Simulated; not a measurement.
The system is Mg5Se.

```
Se Mg
1.0
     5.42047   -1.72051    0.00000
     5.42047    1.72051    0.00000
    -2.39049    0.00000    7.55143
Se Mg
1 5
Direct
  0.58323 0.58323 0.70353
  0.27959 0.27959 0.67299
  0.95013 0.95013 0.45440
  0.65687 0.65687 0.29167
  0.33964 0.33964 0.10467
  0.02386 0.02386 0.93941
```

The cell comes from a database or a generator and needn't be the stable form of this composition.

* Program: an electronic-structure code
* Task: relaxation of cell and atoms
* Functional: LDA
* Potentials or basis: built-in PAW
* Cutoff: 420 eV (not typed: the program's choice for these potentials)
* k mesh: 8 × 8 × 4
* Occupations: fermi-dirac, width 0.05 eV
* Spin: no spin polarisation

At the start: volume 23.47 Å³/atom.

Question: How do energy, volume and symmetry change on relaxing?

Answer: It ends after 6 steps and the volume is 21.96 Å³/atom (-6.4 %); space group Cm (No. 8, to 0.05 Å).

The path:
```csv
step,energy change (eV),largest force (eV/Å),volume (Å³)
1,0.0000,0.1650,140.85
2,-0.0742,0.0385,133.58
3,-0.0782,0.0200,131.66
4,-0.0790,0.0101,131.67
5,-0.0793,0.0102,131.79
6,-0.0788,0.0101,131.79
```

Final structure:
```cif
data_structure
_symmetry_space_group_name_H-M 'P 1'
_symmetry_Int_Tables_number 1
_cell_length_a 5.5082
_cell_length_b 5.5082
_cell_length_c 7.6808
_cell_angle_alpha 105.601
_cell_angle_beta 105.601
_cell_angle_gamma 36.128
_cell_volume 131.79
loop_
_atom_site_label
_atom_site_type_symbol
_atom_site_fract_x
_atom_site_fract_y
_atom_site_fract_z
_atom_site_occupancy
Se1 Se 0.58513 0.58513 0.70182 1
Mg1 Mg 0.28252 0.28252 0.67347 1
Mg2 Mg 0.95100 0.95100 0.45443 1
Mg3 Mg 0.65538 0.65538 0.29437 1
Mg4 Mg 0.33642 0.33642 0.10371 1
Mg5 Mg 0.02289 0.02289 0.93886 1
```

Caveat: the plane-wave basis is chosen anew once the cell has moved, so the energies of steps on either side of that aren't comparable; the PAW data sets come from PBE, with cores solved anew for the run's functional, which leaves a small shift of forces and pressure.

The LDA cell relaxation behind this (6 atoms in its input) took 2.2 min on 2 threads of Arm Neoverse V2, with a peak memory of 0.59 GiB. The command was `dft run input.yaml --threads 2 --pin off --max-ram 5632MiB --backend cpu --events-out ev --progress --plain --runs-dir out`. The host was shared, and the program was a development build.
